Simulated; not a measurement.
All numbers below come from DFT PBE, scalar-relativistic, plane waves, PAW. Settings: cutoff 420 eV, Γ-centred meshes spaced at most about 0.3 Å⁻¹, and about 0.25 Å⁻¹ or finer for metals (2π included), Gaussian smearing. No spin polarisation.

Each guess is relaxed in cell and atoms at zero pressure, on a coarse mesh first where it starts far from rest and then on a converged one. The steps can't lower the symmetry of the start, but it can rise. Energies are static (0 K, no zero-point motion).

Two unrelaxed guesses for GeSbTe₃:

A.

```cif
data_structure
_symmetry_space_group_name_H-M 'P4/mmm'
_symmetry_Int_Tables_number 123
_cell_length_a 4.8677
_cell_length_b 4.8677
_cell_length_c 6.8068
_cell_angle_alpha 90.000
_cell_angle_beta 90.000
_cell_angle_gamma 90.000
_cell_volume 161.28
loop_
_atom_site_label
_atom_site_type_symbol
_atom_site_symmetry_multiplicity
_atom_site_Wyckoff_symbol
_atom_site_fract_x
_atom_site_fract_y
_atom_site_fract_z
_atom_site_occupancy
Ge1 Ge 1 d 0.50000 0.50000 0.50000 1
Sb1 Sb 1 b 0.00000 0.00000 0.50000 1
Te1 Te 2 e 0.00000 0.50000 0.50000 1
Te2 Te 1 c 0.50000 0.50000 0.00000 1
```

B.

```cif
data_structure
_symmetry_space_group_name_H-M 'P4mm'
_symmetry_Int_Tables_number 99
_cell_length_a 4.8636
_cell_length_b 4.8636
_cell_length_c 6.1541
_cell_angle_alpha 90.000
_cell_angle_beta 90.000
_cell_angle_gamma 90.000
_cell_volume 145.57
loop_
_atom_site_label
_atom_site_type_symbol
_atom_site_symmetry_multiplicity
_atom_site_Wyckoff_symbol
_atom_site_fract_x
_atom_site_fract_y
_atom_site_fract_z
_atom_site_occupancy
Ge1 Ge 1 b 0.50000 0.50000 0.66200 1
Sb1 Sb 1 a 0.00000 0.00000 0.00000 1
Te1 Te 1 b 0.50000 0.50000 0.10590 1
Te2 Te 2 c 0.00000 0.50000 0.50000 1
```

Question: Which guess leads to the lower structure, and by how much?

Answer: B ends lower, by 86 meV/atom. A: P4/mmm at 32.3 Å³/atom → P4/mmm at 38.8 Å³/atom; B: P4mm at 29.1 Å³/atom → P4mm at 33.5 Å³/atom. Counting all near atoms (for each partner element, those within 1.25 times its shortest distance or 1.15 times the sum of covalent radii, where it is the nearest in units of that sum or under 1.3; a slash parts the counts of unlike sites), the end of A has Ge 6, Sb 4, Te 2/4 and the end of B has Ge 5, Sb 4, Te 5/6. End of A. Conventional cell: a = 5.918 Å, c = 5.543 Å. Ge has 2 Te at 2.77 Å and 4 Te at 2.96 Å; Sb is surrounded by 4 Te at 2.96 Å; around Te on a site of symmetry mmm lie 2 Ge at 2.96 Å and 2 Sb at 2.96 Å; 1 more site not described. End of B. Conventional cell: a = 4.299 Å, c = 9.059 Å. Ge has 5 Te at 2.95–3.13 Å and 4 Sb at 3.66 Å; Sb is surrounded by 4 Te at 3.17 Å and 4 Ge at 3.66 Å; around Te on a site of symmetry 4mm lie 1 Ge at 2.95 Å and 4 Sb at 3.17 Å; 1 more site not described.

Ends held by symmetry can be saddle points. Neither end is the lowest form computed: that has Ge and Sb ordered on tetradymite sites, space group R3m (No. 160), is reached from a Materials Project cell and lies 297 meV/atom below the better end. Even the lowest of the cells shown lies +0.23 eV/atom against the elements. No dispersion correction is applied, so the spacing and binding between layers, chains or molecules are poorly described (P4mm), and this can change margins and order among such cells. These runs have no spin–orbit coupling, which can matter for Sb and Te. In P4mm, P4/mmm an odd number of electrons in the primitive cell allows no gap without spin; a larger cell or a magnetic state could open one. Some types were kept out of the candidates beforehand, so the set may lack a known form.
